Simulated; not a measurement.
# Polymorphs and borrowed structures of Zn₂SeS

Zn₂SeS was placed in 5 structures, taken from a database of computed structures, borrowed from other compounds or built from prototypes, and relaxed with PBEsol and then r2SCAN+rVV10 in a PAW code, symmetry kept. Energies are static, from a final single point; gaps are the least over its mesh and special points. Computed values for non-magnetic cells; some structures come from databases, others from prototypes and may be hypothetical.

```tsv
start	ends in	volume (Å³/atom)	energy, r2SCAN+rVV10 (meV/atom)	gap, r2SCAN+rVV10 (eV)	shaken (PBEsol)
database cell P-4m2 (4 atoms)	P-4m2	20.84	0	2.17	returns (8 atoms)
Li2IBr type (No. 156)	P3m1	20.87	6	2.09	returns (8 atoms)
Ca2NCl type (No. 166)	R-3m	17.26	285	metal	falls 97 meV
Cd2TeSe type (No. 156)	P3m1	20.87	6	2.09	returns (8 atoms)
database cell R3m (4 atoms)	R3m	20.85	3	2.04	returns (8 atoms)
```
Energies count from the lowest cell; the last column tells what a randomly displaced small cell does when relaxed without symmetry, which tests only the distortions that fit it.

The two lowest cells, from database cell P-4m2 (4 atoms) and database cell R3m (4 atoms), differ by 3 meV an atom, too little for a functional to decide. Other structures, not tried here, could lie lower.

The start from Cd2TeSe type (No. 156) relaxes into the same structure as Li2IBr type (No. 156). The falls are PBEsol's, in meV an atom on the shaken cell's own mesh; a cell that falls isn't a minimum, and its place in the table may change once it distorts.

The cells in order of energy (the first three):
- database cell P-4m2 (4 atoms): P-4m2, 20.84 Å³ an atom. Zn is surrounded by 2 S at 2.34 Å and 2 Se at 2.43 Å; Se is surrounded by 4 Zn at 2.43 Å; S is surrounded by 4 Zn at 2.34 Å.
- database cell R3m (4 atoms): R3m, 20.85 Å³ an atom. Zn is surrounded by 1 S at 2.32 Å and 3 Se at 2.41 Å; Zn is surrounded by 3 S at 2.36 Å and 1 Se at 2.44 Å; Se is surrounded by 4 Zn at 2.41–2.44 Å; S is surrounded by 4 Zn at 2.32–2.36 Å.
- Li2IBr type (No. 156): P3m1, 20.87 Å³ an atom. Around Zn lie 1 S at 2.32 Å and 3 Se at 2.41 Å; around Zn lie 3 S at 2.36 Å and 1 Se at 2.45 Å; around Se lie 4 Zn at 2.41–2.45 Å; around S lie 4 Zn at 2.32–2.36 Å.

The lowest symmetric cell:
```
CELL_PARAMETERS angstrom
3.89343 0.00000 0.00000
0.00000 3.89343 0.00000
0.00000 0.00000 5.49943
ATOMIC_POSITIONS crystal
Zn 0.50000 0.00000 0.76307
Zn 0.00000 0.50000 0.23693
Se 0.00000 0.00000 0.50000
S 0.50000 0.50000 0.00000
```

The runs are scalar-relativistic, without spin-orbit coupling.

Wall time of the runs: r2SCAN+rVV10 single point (5 runs, 4 atoms), 18 to 33 s each; PBEsol relaxation (10 runs, 4 to 8 atoms), 12 s to 11 min each; r2SCAN+rVV10 relaxation (5 runs, 4 atoms), 39 to 85 s each. They ran on 2 threads of various Arm Neoverse and Intel Xeon processors. Launch command: `dft run input.yaml --threads 2 --pin off --max-ram 2211MiB --backend cpu --events-out ev --progress --plain --runs-dir out`. Each time covers all that its run computed. The hosts were shared, so the times are rough. The program was a development build.
